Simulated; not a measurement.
# LaN (P4/nmm) in the unnamed code: relaxation of cell and atoms with HSE06

Aim: the relaxation of cell and atoms of LaN with HSE06.

Program: the unnamed code. These are calculated values, not measurements. Logs are shortened: lines on timing, memory, paths and dates and some standing lists are left out, and cuts for length are marked.

**1. The crystal as given**

The structure is tetragonal, space group P4/nmm (No. 129). Conventional cell: a = 4.458 Å, b = 4.458 Å, c = 3.756 Å, α = 90.00°, β = 90.00°, γ = 90.00°. La (site symmetry 4mm) is surrounded by 4 N at 2.44 Å. N (site symmetry -4m2) is surrounded by 4 La at 2.44 Å.

The cell comes from a database or a generator and needn't be the stable form of this composition.

**2. Relaxation of cell and atoms, HSE06**

input reads:

```
crystal:
  lattice:
    - [4.458485, 0.0, 0.0]
    - [0.0, 4.458485, 0.0]
    - [0.0, 0.0, 3.756109]
  atoms:
    - { symbol: La, position: [0.0, 0.5, 0.73851] }
    - { symbol: La, position: [0.5, 0.0, 0.26149] }
    - { symbol: "N", position: [0.0, 0.0, 0.0] }
    - { symbol: "N", position: [0.5, 0.5, 0.0] }
hamiltonian:
  xc: hse06
  pseudopotentials: { kind: paw }
kpoints:
  mp_grid: { grid: [4, 4, 4] }
scf:
  occupations: { method: fermi_dirac, width: 0.05 }
output:
  forces: true
  stress: true
  eigenvalues: true
relax:
  f_tol: 0.01
  max_steps: 40
  cell: { stress_tol: 0.05 }
```

Potentials or basis: unnamed-code PAW.

Log:

```text
GPUs: using 1 of 1 available (devices: 1).
Engine: dft, x86_64-unknown-linux-gnu
Pseudopotentials: kind: paw
Pseudopotential: La, paw, valence charge 11, recommended cutoff 420 eV (normal), La.paw
Pseudopotential: N, paw, valence charge 5, recommended cutoff 420 eV (normal), N.paw
Functional definition: HSE06
  parameter a = 0.25
  parameter omega = 0.11/bohr
  exchange = pbe_x - a*pbe_x_sr(omega) + a*exact_x_sr(omega)
  correlation = pbe_c
device memory: the entry about to start is reckoned to put 0.6 GiB on a device that reports 55.7 GiB free (of which the cap on the GPU budget leaves the run 18.0 GiB)
GPU FFT provider: cuFFT
GPU libraries: cuBLAS 13.8.2, cuFFT 12.4.0, cuSOLVER 12.3.4
Crystal: 4 atoms, lattice volume = 74.664 Å³
Basis set: ecut = 420 eV, 1469 PW (Γ), exchange–correlation on 60×60×54 points (8 copies of the dense FFT grid, shifted against one another)
Bands: 20, of which v1, the nominal top of the filled ones, is band 16 counted from 1 (15 counted from 0)
Symmetry: 16 space group operations
Space group: P4/nmm (ITA 129), of the structure as read, at distance tolerance 4.2e-5 Å
k-points: 18 of 64
Non-local potential: La, projectors of the file, l = 0: 3, l = 1: 2, l = 2: 2, l = 3: 3
Non-local potential: N, projectors of the file, l = 0: 2, l = 1: 2, l = 2: 1
PAW form: soft (Blöchl's): semilocal exchange-correlation on the pseudo side does not see the compensation charge
PAW frozen core: La, regenerated for the run's functional, and the local potential with it (the file was generated under x = pbe(κ = 0.804, μ = 0.2195149727645171), c = pbe(β = 0.06672455060314922))
PAW frozen core: N, regenerated for the run's functional, and the local potential with it (the file was generated under x = pbe(κ = 0.804, μ = 0.2195149727645171), c = pbe(β = 0.06672455060314922))
PAW one-centre angular grid: La, 590 points (default); XC on 64 Gauss nodes
PAW one-centre angular grid: N, 110 points (default); XC on 64 Gauss nodes
Initial density: superposition of atomic densities (neutral atoms: chi_scale 0, normalization atom), corrected by the library's trained network
Initial wavefunctions: pseudopotential atomic-orbital guess
GPU buffer pool allocated for 24300 grid points (all kernels)
GPU transforms: local potential and band sums: pruned to the plane-wave sphere, on 30×30×25
Functional: x = pbe(κ = 0.804, μ = 0.2195149727645171), c = pbe(β = 0.06672455060314922), warm-up for x = pbe(κ = 0.804, μ = 0.2195149727645171) + 0.25 (exact − pbe) at short range (hse, ω = 0.20786987370883472 Å⁻¹), c = pbe(β = 0.06672455060314922); HSE06 as pw.x's `hse` composes it (authors' and Libxc's form: `xc: wpbeh`)
SCF iter   1: F=—  HF=-13272.882453 eV  |F-HF|=—  |Δ(HF+E_count)|=         —  Δρ=4.65e-3  dr2=9.94e-3  ethr=1.77e-3  ⟨swp⟩=6.4  Hψ=2051  notcnv=0
preconditioner: auto → none  [insulator: Δε(μ)=1.718 eV  Ē_g=11.617 eV  σ=0.050 eV  W_gap=1.00  n_scr=18 (ndim 8)  ℏωp=22.7 eV  f_vac=0.000  D(μ)=0.00/eV (n_scr^D=0)]
SCF iter   2: F=—  HF=-13272.886020 eV  |F-HF|=—  |Δ(HF+E_count)|=   3.57e-3  Δρ=2.08e-3  dr2=1.22e-3  ethr=3.11e-5  ⟨swp⟩=7.2  Hψ=1283  notcnv=0  defer=14
iter 3 solved again at ethr=3.25e-7 eV; its pass at ethr=3.80e-6 eV (dr2=1.04e-4 eV) is discarded
SCF iter   3: F=—  HF=-13272.887211 eV  |F-HF|=—  |Δ(HF+E_count)|=   1.19e-3  Δρ=5.43e-4  dr2=1.17e-4  ethr=3.25e-7  ⟨swp⟩=5.1  Hψ=1762  notcnv=0  defer=1
SCF iter   4: F=—  HF=-13272.887322 eV  |F-HF|=—  |Δ(HF+E_count)|=   1.11e-4  Δρ=1.85e-4  dr2=3.32e-5  ethr=3.25e-7  ⟨swp⟩=5.2  Hψ=955  notcnv=0  defer=1
SCF iter   5: F=—  HF=-13272.887319 eV  |F-HF|=—  |Δ(HF+E_count)|=   3.40e-6  Δρ=3.70e-5  dr2=4.40e-7  ethr=1.04e-7  ⟨swp⟩=4.2  Hψ=836  notcnv=0  defer=1
SCF iter   6: F=—  HF=-13272.887320 eV  |F-HF|=—  |Δ(HF+E_count)|=   1.45e-6  Δρ=2.09e-5  dr2=5.05e-7  ethr=1.37e-9  ⟨swp⟩=5.8  Hψ=1372  notcnv=0
SCF iter   7: F=—  HF=-13272.887320 eV  |F-HF|=—  |Δ(HF+E_count)|=   1.09e-7  Δρ=1.28e-5  dr2=1.89e-7  ethr=1.37e-9  ⟨swp⟩=2.1  Hψ=650  notcnv=0
SCF iter   8: F=—  HF=-13272.887320 eV  |F-HF|=—  |Δ(HF+E_count)|=   3.89e-8  Δρ=1.26e-5  dr2=1.72e-7  ethr=5.92e-10  ⟨swp⟩=5.0  Hψ=975  notcnv=0
SCF iter   9: F=—  HF=-13272.887320 eV  |F-HF|=—  |Δ(HF+E_count)|=   2.64e-8  Δρ=9.19e-6  dr2=9.05e-8  ethr=5.38e-10  ⟨swp⟩=2.0  Hψ=648  notcnv=0
[... 228 lines left out ...]
SCF iter   5: F=—  HF=-13281.570653 eV  |F-HF|=—  |Δ(HF+E_count)|=   2.98e-8  Δρ=2.20e-6  dr2=2.73e-9  ethr=1.15e-10  ⟨swp⟩=6.9  Hψ=1303  notcnv=0  defer=57
SCF iter   6: F=—  HF=-13281.570653 eV  |F-HF|=—  |Δ(HF+E_count)|=  3.98e-10  Δρ=3.41e-7  dr2=7.13e-10  ethr=7.19e-12  ⟨swp⟩=6.2  Hψ=1140  notcnv=0  defer=46
SCF iter   7: F=—  HF=-13281.570653 eV  |F-HF|=—  |Δ(HF+E_count)|=   6.77e-9  Δρ=2.17e-6  dr2=4.08e-9  ethr=1.00e-12  ⟨swp⟩=7.6  Hψ=1503  notcnv=0
SCF iter   8: F=-13281.570653 eV  HF=-13281.570653 eV  |F-HF|=1.82e-12  |Δ(HF+E_count)|=   1.01e-9  Δρ=8.76e-8  dr2=1.62e-11  ethr=1.00e-12  ⟨swp⟩=5.9  Hψ=1110  notcnv=0
SCF 13 converged in 8 iterations: F = -13281.570653 eV  dr2 = 1.62e-11
  Residual-converged pass: ⟨swp⟩=3.9  Hψ=987  notcnv=0  max |occ|·‖R‖ = 1.3e-7 eV (tolerance 1.3e-7 eV)  dr2=1.62e-11  dr2_onsite=4.95e-13  max |Δocc| = 6.7e-16
hybrid outer 1: dexx = +6.738e-7 eV, tail = 4.24e-9 eV
GPU FFT provider: cuFFT
GPU libraries: cuBLAS 13.8.2, cuFFT 12.4.0, cuSOLVER 12.3.4
GPU buffer pool allocated for 22500 grid points (all kernels)
GPU transforms: local potential and band sums: pruned to the plane-wave sphere, on 30×30×25
Exchange kernel: α = 0.2500, screened, ω = 0.2079 Å⁻¹, Wigner–Seitz truncation, v(0) = 1036.6617 eV·Å³, q-mesh 4×4×4, nearest image of the exchange supercell L = 14.89 Å, pair-density grid 24×24×18, without the augmentation charges, whose exchange is taken in its separable form by FFT convolution over the k-point mesh (sized by the pseudopotential files, 30×30×25 at the most), smooth part of the exact exchange by density-matrix convolution in up to 2.55 GiB of GPU memory as planned if the GPU has room (build and FFT work areas not counted)
Frozen-core exchange: fock
SCF iter   1: F=—  HF=-13281.570653 eV  |F-HF|=—  |Δ(HF+E_count)|=         —  Δρ=4.39e-7  dr2=7.13e-11  ethr=6.62e-11  ⟨swp⟩=18.6  Hψ=1807  notcnv=13
preconditioner: auto → none  [insulator: Δε(μ)=2.413 eV  Ē_g=13.754 eV  σ=0.050 eV  W_gap=1.00  n_scr=18 (ndim 8)  ℏωp=23.0 eV  f_vac=0.000  D(μ)=0.00/eV (n_scr^D=0)]
SCF iter   2: F=-13281.570653 eV  HF=-13281.570653 eV  |F-HF|=1.82e-12  |Δ(HF+E_count)|=  4.55e-11  Δρ=1.34e-7  dr2=1.24e-11  ethr=1.00e-12  ⟨swp⟩=3.7  Hψ=807  notcnv=0
SCF 14 converged in 2 iterations: F = -13281.570653 eV  dr2 = 1.24e-11
  Residual-converged pass: ⟨swp⟩=4.0  Hψ=1112  notcnv=0  max |occ|·‖R‖ = 1.3e-7 eV (tolerance 1.3e-7 eV)  dr2=1.11e-11  dr2_onsite=2.98e-13  max |Δocc| = 1.8e-21
hybrid outer 2: dexx = +6.102e-11 eV, tail = 2.66e-11 eV, Δε = 1.75e-5 eV (about 1.67e-6 eV left of the loop's levels), ΔF = 1.72e-5 eV/Å (tail 1.01e-5)
relax step   5: F+E_penalty+E_count = -13281.57065257 eV  Δ(F+E_penalty+E_count) = +1.454e-3 eV  max|allowed force component| = 3.204e-3 eV/Å  Δτ_max = 0.0000 Å  P = -0.036 GPa  Ω = 73.160 Å³  stress off target by 4.09e-2 GPa  SCF on the basis re-selected at this cell (its energy is not comparable with the rows above)  (10 SCF iters)
basis re-selected at this cell: Δ(F+E_penalty+E_count) = +1.454e-3 eV, ΔP = -0.037 GPa vs the last step (what re-selecting the basis moved, of the pressure what is left beyond the Pulay correction that the steps carried, after the strain that the cell walked since its last selection, with what the two solves' SCF thresholds leave and, on support functions, any second-order correction that the steps lacked; it is no measure of the basis error at this ecutwfc). The dense FFT grid was sized anew with the basis: this SCF ran on 30×30×25 points, the steps before it on 30×30×27, so part of this shift can come from that change (see relax.cell in the input reference). This SCF's stress stands 4.09e-2 GPa from its target on what of the cell is left free (relax.cell.stress_tol is 5.00e-2 GPa) and its largest allowed force component is 3.20e-3 eV/Å (relax.f_tol is 1.00e-2 eV/Å): within both
hybrid SCF converged: 2 outer / 10 inner (+0 warm-up), last move |dexx| = 6.10e-11 eV, tail = 2.66e-11 eV
Stability not checked: this state was not tested for a lower state beside it, because the functional holds exact exchange (a hybrid, or Hartree-Fock), whose exchange loop this test does not read (fock_operator; see scf.lower_state_search)
Free energy (F): -13281.570653 eV
Frozen-core exchange: fock
Harris-Foulkes:  -13281.570653 eV  (|F-HF|=1.82e-12)
Internal energy: -13281.570653 eV  (E = F + TS)
E sigma→0 (E₀):  -13281.570653 eV
Fermi energy:    12.891229 eV
--- Per-component energies (eV) ---
  E_band       = -30.611648
  E_kinetic    = 647.899997
  E_local      = -879.256321  (includes V_loc(G=0)·N_el)
  E_nonlocal   = 278.242265
  E_hartree    = 291.934636
  E_xc         = -325.363691
  E_vxc        = -362.842492  (∫ρ·V_xc dr)
  E_exx        = -70.582780  (= α·E_x^exact, valence–valence)
  E_paw        = -11100.650805  (= ΣΔE_a)
  E_vpaw       = -157.358977  (= ΣTr[D̂ρ^β])
  E_aug_tail   = 0.000174  (compensation charges beyond the density's cutoff)
  E_ewald      = -2123.409710
  E_core_change = -0.384418  (= ΣΔE_core)
  E_smearing   = -0.000000  (= −TS)
  E_closure    = -0.000001  (closes the sum)
  Σ components = -13281.570653   (vs F -13281.570653, Δ=1.82e-12)
--- Forces (eV/Å), atoms counted from 1 ---
  atom   1  La     0.00000000    -0.00000000    -0.00320357
  atom   2  La     0.00000000     0.00000000     0.00320357
  atom   3  N      0.00000000    -0.00000000    -0.00000000
  atom   4  N     -0.00000000     0.00000000     0.00000000
  max |Σ_I F_I| component: 5.55e-17 eV/Å
--- Stress (GPa, compression-positive) ---
       -0.040943       0.000000       0.000000
        0.000000      -0.040943       0.000000
        0.000000       0.000000      -0.027000
  P = ⅓ Tr σ = -0.0363 GPa (-0.363 kbar)
--- Band table (eV; the first three rows and the last of 18) ---
  k-point 0: bands = ["-22.0445", "-21.5668", "-5.3280", "-5.3280", "-5.2457", "-3.9497", "-3.9497", "-3.8244", "-2.2352", "-1.1677", "8.4011", "10.2060", "10.2060", "10.3648", "11.3080", "11.3080", "14.0637", "14.3902", "15.6433", "16.4569"]
  k-point 1: bands = ["-21.9363", "-21.5945", "-5.6905", "-5.0890", "-5.0890", "-4.4767", "-4.0983", "-4.0983", "-2.1206", "-0.6903", "8.5590", "9.1700", "9.6512", "9.6512", "10.7607", "10.7607", "14.5445", "15.3676", "16.9245", "16.9743"]
  k-point 2: bands = ["-21.7286", "-21.7207", "-6.0766", "-5.0200", "-4.5754", "-4.5754", "-4.5226", "-4.5226", "-1.9989", "-0.3148", "8.2899", "8.3849", "9.2966", "9.2966", "10.1257", "10.1257", "15.6825", "15.9565", "17.3831", "17.3889"]
  k-point 17: bands = ["-21.6825", "-21.6825", "-6.1153", "-6.1153", "-5.1924", "-5.1924", "-4.8037", "-4.8037", "0.7089", "0.7089", "9.7050", "9.7050", "10.1752", "10.1752", "10.2888", "10.2888", "15.5753", "15.5753", "15.6879", "15.6879"]
--- Relaxed structure (4 steps of the walk, 3 accepted, 1 SCFs on fresh bases) ---
  F+E_penalty+E_count = -13281.57065257 eV   max|allowed force component| = 3.204e-3 eV/Å   (the final SCF, on the basis selected at the relaxed cell)
  cell:  # Å, volume = 73.1600 Å³
    - [4.4337219243297294, 1.5293895675288736e-34, 2.4470233080461978e-33]
    - [-5.097965225096245e-35, 4.4337219243297294, -1.6823285242817607e-33]
    - [2.233320689227156e-33, -1.4172996681633875e-33, 3.721658793815994]
  atoms:
    - { symbol: La, position: [-1.7548764656768222e-35, 0.5, 0.7374653216993005] }
    - { symbol: La, position: [0.5, -2.1382117680737565e-50, 0.2625346783006993] }
    - { symbol: N, position: [1.5253926201652415e-34, -8.236092143148846e-84, 1.3459583052612408e-34] }
    - { symbol: N, position: [0.5, 0.5, -9.613987894723147e-35] }
```

Wall time 74 s (1 × NVIDIA H100 80GB HBM3 with 2 threads of AMD EPYC 7R13 (Zen 3), shared host); peak memory 2.2 GiB.

What came out:

| Property | Result |
| --- | --- |
| Free energy | -13281.5707 eV |
| Relaxed volume | 18.29 Å³/atom |
| Relaxed cell | a = 4.434 Å, b = 4.434 Å, c = 3.722 Å, α = 90.00°, β = 90.00°, γ = 90.00° |
| Space group after relaxing (to 0.05 Å) | P4/nmm (No. 129) |
| Energy gained by relaxing | 2.2 meV/atom |
| Ionic steps | 4 |
| Pressure after relaxing | 0.0 GPa |
| Largest force after relaxing | 0.003 eV/Å |
| Band gap on the k mesh | 2.41 eV, indirect (least direct gap 2.76 eV) |

Forces on the atoms (eV/Å):
```
La   0.000  0.000 -0.003
La   0.000  0.000  0.003
N    0.000  0.000  0.000
N    0.000  0.000  0.000
```

The path:
| step | energy change (eV) | largest force (eV/Å) | volume (Å³) |
| --- | --- | --- | --- |
| 1 | 0.0000 | 0.2061 | 74.66 |
| 2 | -0.0103 | 0.0157 | 73.15 |
| 3 | -0.0104 | 0.0034 | 73.16 |
| 4 | -0.0089 | 0.0032 | 73.16 |

Final structure:
```cif
data_structure
_symmetry_space_group_name_H-M 'P 1'
_symmetry_Int_Tables_number 1
_cell_length_a 4.4337
_cell_length_b 4.4337
_cell_length_c 3.7217
_cell_angle_alpha 90.000
_cell_angle_beta 90.000
_cell_angle_gamma 90.000
_cell_volume 73.16
loop_
_atom_site_label
_atom_site_type_symbol
_atom_site_fract_x
_atom_site_fract_y
_atom_site_fract_z
_atom_site_occupancy
La1 La 0.00000 0.50000 0.73747 1
La2 La 0.50000 0.00000 0.26253 1
N1 N 0.00000 0.00000 0.00000 1
N2 N 0.50000 0.50000 0.00000 1
```

Levels at points of the mesh, in eV from the valence-band top:
```tsv
k point	band 12	band 13	band 14	band 15	band 16	band 17	band 18	band 19	band 20
(0.00, 0.00, 0.00)	-1.44	-1.44	-1.29	-0.34	-0.34	2.41	2.74	3.99	4.81
(0.00, 0.00, -0.50)	-3.27	-2.35	-2.35	-1.53	-1.53	4.03	4.31	5.73	5.74
(0.00, -0.50, 0.00)	-2.35	-1.25	-1.25	-1.23	-1.23	2.72	2.72	3.97	3.97
(0.00, -0.50, -0.50)	-2.71	-2.24	-2.24	-1.52	-1.52	4.75	4.75	5.38	5.38
(-0.50, -0.50, 0.00)	-3.37	-1.69	-1.69	-0.61	-0.61	2.62	2.62	3.34	3.34
(-0.50, -0.50, -0.50)	-1.95	-1.48	-1.48	-1.36	-1.36	3.92	3.92	4.04	4.04
```

Caveat: the magnetic or orbital state may not be the lowest; the plane-wave basis is chosen anew once the cell has moved, so the energies of steps on either side of that aren't comparable; spin-orbit coupling is left out, which moves the levels of the heavy elements; the PAW data sets come from PBE, with cores solved anew for the run's functional, which leaves a small shift of forces and pressure.
